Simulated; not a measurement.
**MgSe: the effect of functional**

Crystal: MgSe.

```xyz
2
Lattice="0.0000 2.7255 2.7255 2.7255 0.0000 2.7255 2.7255 2.7255 0.0000" Properties=species:S:1:pos:R:3 pbc="T T T"
Se    2.7255    2.7255    2.7255
Mg    0.0000    0.0000    0.0000
```

Alike in all runs:

```yaml
Program: an electronic-structure code
Task: single point
Potentials_or_basis: all-electron PAW datasets made for the crystal
k_mesh: 6 × 6 × 6
Occupations: fermi-dirac, width 0.05 eV
Spin: no spin polarisation
```

Task: One run gave: gap on the mesh 3.37 eV. Which functional did it use?
A. PBE0
B. HSE06
C. PBE

Result: A.

```tsv
functional	cutoff	gap on the mesh (eV)
PBE	160 eV	1.82
HSE06	200 eV	2.67
PBE0	200 eV	3.37
```

A k mesh can miss the band edges.

Not every run made on this cell is shown here.

Time and hardware: 3 timed runs behind this (inputs of 2 atoms) needed 2.7 to 66 s of wall time each, on one thread of AMD EPYC 7R43 (Zen 3). The hosts were shared, so the times are rough. The program was a development build.
